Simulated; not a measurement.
**HfS: how the free axis answers a strain**

HfS, P-6m2, a = 3.398 Å, c = 3.452 Å. The structure is a Materials Project entry; whether it is the stable form wasn't checked. The program: PBE, PAW, 420 eV, Γ-centred 15×15×12 mesh on 2 atoms, Gaussian smearing 0.10 eV; no spin polarisation. Series: biaxial strain in the a-b plane, c and atoms relaxed; x is the strain in per cent. y is the change of c in per cent of 3.452 Å.

```
x (%) y (%)
 -3.0      ?
 -2.0   1.59
 -1.0   0.80
  0.0   0.00
  1.0  -0.75
  2.0  -1.44
  3.0  -2.11
```

**Question.** Fit y = c1 x + c2 x² to the other rows, say what c1 measures, and predict the missing y.

**Answer.** Least squares on the rows shown. y = −0.7609 x + 0.01918 x². With no stress along c, c1 = −2C13/C33 = -0.761. At x = -3.0 the fit asked for gives 2.46 %. The run gave 2.39 %, so the fit is 0.07 % too high, 1.6 % of the span of the series, against an rms of 0.01 % on the fitted rows. The row lies outside the fitted range. With a term in x³ added, a fit to the same known rows predicts 2.43 %, which recovers part of the miss; the known rows don't hold the rest.

Spin–orbit coupling is left out, which can shift energies with elements as heavy as these.

Wall times with 2 atoms in the input, where recorded: PBE single point, 16 s; PBE cell relaxation (6 runs), 57 to 67 s each. They ran on one thread (processor not recorded). The times give a sense of scale, and aren't a controlled comparison. The program was a development build.
